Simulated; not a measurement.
## SiO2: relaxation of cell and atoms with PBEsol

SiO2:

```xyz
9
Lattice="4.9150 0.0000 0.0000 -2.4575 4.2565 0.0000 0.0000 0.0000 5.4313" Properties=species:S:1:pos:R:3 pbc="T T T"
Si    2.3047    0.0000    1.8104
Si   -1.1523    1.9959    3.6209
Si    1.3051    2.2606    0.0000
O     2.7648    2.4969    4.7892
O     3.2374    0.6137    2.9788
O     1.3702    1.1459    1.1683
O    -1.0873    3.1105    2.4525
O     0.7800    3.6428    0.6421
O     0.3073    1.7596    4.2630
```

The cell comes from a database or a generator and needn't be the stable form of this composition.

```
Program             : unnamed code
Task                : relaxation of cell and atoms
Functional          : PBEsol
Potentials or basis : built-in PAW
Cutoff              : 420 eV (not typed: the program's choice for these potentials)
k mesh              : 6 × 6 × 5
Occupations         : fermi-dirac, width 0.05 eV
Spin                : no spin polarisation
```

```json
{
 "Relaxed volume": "12.82 Å³/atom",
 "Relaxed cell": "a = 4.948 Å, b = 4.948 Å, c = 5.441 Å, α = 90.00°, β = 90.00°, γ = 120.00°",
 "Space group after relaxing (to 0.05 Å)": "P3_121 (No. 152)",
 "Energy gained by relaxing": "1.5 meV/atom",
 "Ionic steps": "7",
 "Pressure after relaxing": "0.0 GPa",
 "Band gap on the k mesh": "5.72 eV, indirect (least direct gap 6.03 eV)"
}
```

The path:
```
step  energy change (eV)  largest force (eV/Å)  volume (Å³)
   1              0.0000                0.1803       113.63
   2             -0.0060                0.1083       114.37
   3             -0.0066                0.0295       115.18
   4             -0.0070                0.0059       115.19
   5             -0.0136                0.0057       115.19
   6             -0.0129                0.0013       115.38
   7             -0.0137                0.0013       115.38
```

Final structure:
```cif
data_structure
_symmetry_space_group_name_H-M 'P 1'
_symmetry_Int_Tables_number 1
_cell_length_a 4.9482
_cell_length_b 4.9482
_cell_length_c 5.4415
_cell_angle_alpha 90.000
_cell_angle_beta 90.000
_cell_angle_gamma 120.000
_cell_volume 115.38
loop_
_atom_site_label
_atom_site_type_symbol
_atom_site_fract_x
_atom_site_fract_y
_atom_site_fract_z
_atom_site_occupancy
Si1 Si 0.47039 0.00000 0.33333 1
Si2 Si 0.00000 0.47039 0.66667 1
Si3 Si 0.52961 0.52961 0.00000 1
O1 O 0.85434 0.58746 0.88109 1
O2 O 0.73313 0.14566 0.54776 1
O3 O 0.41254 0.26687 0.21442 1
O4 O 0.14566 0.73313 0.45224 1
O5 O 0.58746 0.85434 0.11891 1
O6 O 0.26687 0.41254 0.78558 1
```

Levels at points of the mesh, in eV from the valence-band top:
| k point | band 22 | band 23 | band 24 | band 25 | band 26 | band 27 |
| --- | --- | --- | --- | --- | --- | --- |
| (0.00, 0.00, 0.00) | -0.68 | -0.31 | -0.31 | 5.72 | 9.06 | 9.06 |
| (0.00, -0.50, 0.00) | -0.76 | -0.27 | -0.04 | 7.95 | 8.72 | 9.41 |

It took 18 s on 4 threads of Arm Neoverse V2, with other jobs on the host, peak memory 0.42 GiB.

Caveat: odd divisions of the mesh miss points on the zone boundary, where band edges often lie, so the gap on the mesh can be too wide; the plane-wave basis is chosen anew once the cell has moved, so the energies of steps on either side of that aren't comparable; the pressure holds a Pulay correction of +0.6 GPa for the finite cutoff; the PAW data sets come from PBE, with cores solved anew for the run's functional, which leaves a small shift of forces and pressure. A k mesh can miss the band edges.
